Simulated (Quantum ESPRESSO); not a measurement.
The system is Cu2O (Cuprite).

```
CELL_PARAMETERS angstrom
4.26000 0.00000 0.00000
0.00000 4.26000 0.00000
0.00000 0.00000 4.26000
ATOMIC_POSITIONS crystal
Cu 0.75000 0.25000 0.75000
Cu 0.75000 0.75000 0.25000
Cu 0.25000 0.75000 0.75000
Cu 0.25000 0.25000 0.25000
O 0.50000 0.50000 0.50000
O 0.00000 0.00000 0.00000
```

| Quantity | Value |
| --- | --- |
| Program | Quantum ESPRESSO 7.5 |
| Task | single point |
| Functional | PBE |
| Potentials or basis | SSSP 1.3 efficiency PBE |
| Cutoff | 748 eV |
| Density cutoff | 5987 eV |
| k mesh | 6 × 6 × 6 |
| Occupations | fermi-dirac, width 0.05 eV |
| Spin | no spin polarisation |

On this cell: pressure 3.0 GPa; largest force zero by symmetry; band gap on the k mesh 0.54 eV, direct.

The same run follows on a disturbed copy (atoms moved at random, drawn with an rms of 0.05 Å):

```xyz
6
Lattice="4.2600 0.0000 0.0000 0.0000 4.2600 0.0000 0.0000 0.0000 4.2600" Properties=species:S:1:pos:R:3 pbc="T T T"
Cu    3.1914    1.0158    3.1569
Cu    3.1946    3.1773    1.0081
Cu    1.0411    3.2143    3.2195
Cu    1.0875    1.0856    1.0591
O     2.1162    2.1641    2.1498
O    -0.0054    0.0107   -0.0014
```

Problem. What changes?

Solution. The energy moves by +5.6 meV/atom; pressure 3.1 GPa; largest force 0.585 eV/Å; band gap on the k mesh 0.53 eV, direct.

Forces in eV/Å, atoms in the order of the input:
```
Cu  -0.278  0.404 -0.171
Cu  -0.322 -0.213  0.439
Cu   0.317 -0.256 -0.281
Cu  -0.161 -0.064 -0.047
O    0.299 -0.154 -0.158
O    0.145  0.282  0.219
```

Stress tensor (GPa, compression positive):
```
 3.11 -0.67 -0.76
-0.67  3.09  0.28
-0.76  0.28  3.08
```

A k mesh can miss the band edges.

Timing: of two timed runs behind this (PBE single point; inputs of 6 atoms), the shorter took 67 s of wall time and the longer 6 min, on one thread of Arm Neoverse V1. Launch command: `OMP_NUM_THREADS=1 pw.x -in pw.in > pw.out`. The hosts were shared with other jobs.
